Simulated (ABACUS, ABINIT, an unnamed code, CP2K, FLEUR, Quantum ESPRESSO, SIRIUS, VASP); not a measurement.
**SnO: programs and potentials compared**

```
Sn O
1.0
     3.81370    0.00000    0.00000
     0.00000    3.81370    0.00000
     0.00000    0.00000    4.88691
Sn O
2 2
Direct
  0.50000 0.00000 0.76463
  0.00000 0.50000 0.23537
  0.00000 0.00000 0.00000
  0.50000 0.50000 0.00000
```

The cell is a database's computed one, not the measured one.

Alike in all runs: task single point; functional PBE; k mesh 7 × 7 × 6; occupations fermi-dirac, width 0.05 eV; no spin polarisation; no spin-orbit coupling. Pressure is positive in compression and, in plane waves, holds the error of the finite cutoff, which the unnamed code's Pulay term estimates and takes out.

```json
{"program and potentials": "SIRIUS, all-electron FP-LAPW, apw+lo standard", "plane-wave cutoff (eV)": "-", "notes": "-", "pressure (GPa)": "-", "largest force (eV/Å)": "0.311"}
{"program and potentials": "CP2K, POTENTIAL_UZH Sn GTH-PBE-q4, O GTH-PBE-q6; TZVP-MOLOPT-PBE-GTH basis", "plane-wave cutoff (eV)": "-", "notes": "atomic basis; 5 valence electrons an atom on average", "pressure (GPa)": "6.66", "largest force (eV/Å)": "0.850"}
{"program and potentials": "Quantum ESPRESSO, SSSP 1.3 efficiency PBE", "plane-wave cutoff (eV)": "816", "notes": "10 valence electrons an atom on average", "pressure (GPa)": "3.70", "largest force (eV/Å)": "0.433"}
{"program and potentials": "FLEUR, all-electron, FLAPW", "plane-wave cutoff (eV)": "-", "notes": "-", "pressure (GPa)": "-", "largest force (eV/Å)": "0.370"}
{"program and potentials": "unnamed code, unnamed-code PAW (earlier soft set)", "plane-wave cutoff (eV)": "420", "notes": "10 valence electrons an atom on average; Pulay term of +0.20 GPa included", "pressure (GPa)": "3.53", "largest force (eV/Å)": "0.361"}
{"program and potentials": "unnamed code, all-electron LAPW, scalar-relativistic", "plane-wave cutoff (eV)": "-", "notes": "-", "pressure (GPa)": "3.57", "largest force (eV/Å)": "0.367"}
{"program and potentials": "VASP, PBE PAW files O, Sn_d, 520 eV", "plane-wave cutoff (eV)": "520", "notes": "10 valence electrons an atom on average", "pressure (GPa)": "3.84", "largest force (eV/Å)": "0.457"}
{"program and potentials": "ABACUS, PseudoDojo NC SR 0.4.1 PBE standard, plane waves", "plane-wave cutoff (eV)": "1143", "notes": "10 valence electrons an atom on average", "pressure (GPa)": "4.09", "largest force (eV/Å)": "0.467"}
{"program and potentials": "ABINIT, JTH PAW PBE v2.0", "plane-wave cutoff (eV)": "626", "notes": "10 valence electrons an atom on average", "pressure (GPa)": "3.18", "largest force (eV/Å)": "0.360"}
```

Force on atom 1 (Sn), eV/Å:

```tsv
program and potentials	x	y	z
SIRIUS, all-electron FP-LAPW, apw+lo standard	0.000	0.000	-0.311
CP2K, POTENTIAL_UZH Sn GTH-PBE-q4, O GTH-PBE-q6; TZVP-MOLOPT-PBE-GTH basis	0.000	0.000	-0.850
Quantum ESPRESSO, SSSP 1.3 efficiency PBE	0.000	0.000	-0.433
FLEUR, all-electron, FLAPW	0.000	0.000	-0.370
unnamed code, unnamed-code PAW (earlier soft set)	0.000	0.000	-0.361
unnamed code, all-electron LAPW, scalar-relativistic	0.000	0.000	-0.367
VASP, PBE PAW files O, Sn_d, 520 eV	0.000	0.000	-0.457
ABACUS, PseudoDojo NC SR 0.4.1 PBE standard, plane waves	0.000	0.000	-0.467
ABINIT, JTH PAW PBE v2.0	0.000	0.000	-0.360
```

The pressure spans 3.18 (ABINIT, JTH PAW PBE v2.0) to 6.66 GPa (CP2K, POTENTIAL_UZH Sn GTH-PBE-q4, O GTH-PBE-q6; TZVP-MOLOPT-PBE-GTH basis), with all-electron results at 3.57. Rows in atomic bases carry the error of their basis and grid, which can be large.

The functional is the same throughout but for its coding, so the spread measures potentials, basis and numerics; runs on potential files found faulty are left out.

Every run that gives a pressure finds this cell compressed for PBE, and in all runs the force drives Sn away from its own oxygen layer, towards the gap between layers, so the Sn–O bonds tend to lengthen. Part of the pressure may also come from that gap, where Sn 5s/5p lone pairs face each other and PBE lacks most of the dispersion attraction.

Pressure and force rise together in every row that has both, which suggests that the programs differ mainly in how they describe the same Sn–O repulsion. CP2K stands far out at 6.66 GPa and 0.850 eV/Å. Its Sn potential leaves the 4d shell in the core, which removes that shell's response to the oxygen neighbours, but the atomic basis could equally be responsible. Among the all-electron runs, FLEUR and the unnamed code nearly coincide in force while SIRIUS lies lower, so smaller deviations among the potentials can't be ranked safely. A single pressure doesn't show how the expansion would divide between the layer plane and the stacking axis.

Run times (inputs of 4 atoms): PBE single point in the unnamed code (2 runs), 3.4 to 17 s each on 1 to 2 threads. Each time covers all that its run computed. The hosts were shared, and the unnamed code was a development build. The version of Quantum ESPRESSO was 7.5.
